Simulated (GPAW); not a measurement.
Runs of GPAW 26.7.0 on TaRu. It takes space group Pm-3m (No. 221, cubic). Conventional cell: a = 3.187 Å, b = 3.187 Å, c = 3.187 Å, α = 90.00°, β = 90.00°, γ = 90.00°. Ta (site symmetry m-3m) has 8 Ru at 2.76 Å as nearest neighbours. Ru (site symmetry m-3m) is surrounded by 8 Ta at 2.76 Å. 

| level | potentials or basis | eigensolver | gap on the mesh (eV) | pressure (GPa) | relaxed volume (Å³/atom) |
| --- | --- | --- | --- | --- | --- |
| LDA | the program's PAW data sets (release 1.2.1) made for this functional, pw | - | none | 0.0 | 15.10 |
| TPSS | GPAW PAW data sets (gpaw-data 1.2.1), pw | davidson | none | 0.2 | 15.66 |
| SCAN | GPAW PAW data sets (gpaw-data 1.2.1), pw | - | none | 0.0 | (b) |
| revPBE | the program's PAW data sets (release 1.2.1) made for this functional, pw | - | none | 0.0 | (a) |
| PW91 | PAW data sets generated in the run's folder for this functional, pw | - | none | 0.0 | 15.94 |
| r2SCAN | GPAW PAW data sets (gpaw-data 1.2.1), pw | - | none | 0.1 | 15.76 |
| RPBE | the program's PAW data sets (release 1.2.1) made for this functional, pw | - | none | 0.0 | (c) |
| AM05 | PAW data sets generated in the run's folder for this functional, pw | - | none | 0.0 | 15.38 |

Alike in all rows: task relaxation of cell and atoms; no spin polarisation; cell relaxed; k mesh 7 × 7 × 7; cutoff (eV) 600; smearing fermi-dirac 0.05 eV.

Question: Fill in the values left out.

Answer: (a) 16.14; (b) 15.46; (c) 16.22.

Caveats: the real-space grid changes only in steps as the cell moves; the PAW data sets were made with another functional, which shifts forces and pressure a little (some runs).

A k mesh can miss the band edges, and the runs leave out spin-orbit coupling on Ru, Ta.

A gap of «none» marks a metal or a gap under the smearing width.

Runs at the PBE level aren't shown here.

Timing: 8 timed runs behind this (inputs of 2 atoms) needed 27 s to 2.8 min of wall time each (median 46 s), on one thread of Arm Neoverse V1. Among them: RPBE cell relaxation, 27 s; revPBE cell relaxation, 29 s; LDA cell relaxation, 43 s; AM05 cell relaxation, 50 s; TPSS cell relaxation, 2.2 min; SCAN cell relaxation, 2.8 min. This isn't a like-for-like benchmark. The hosts were shared, so the times are rough.
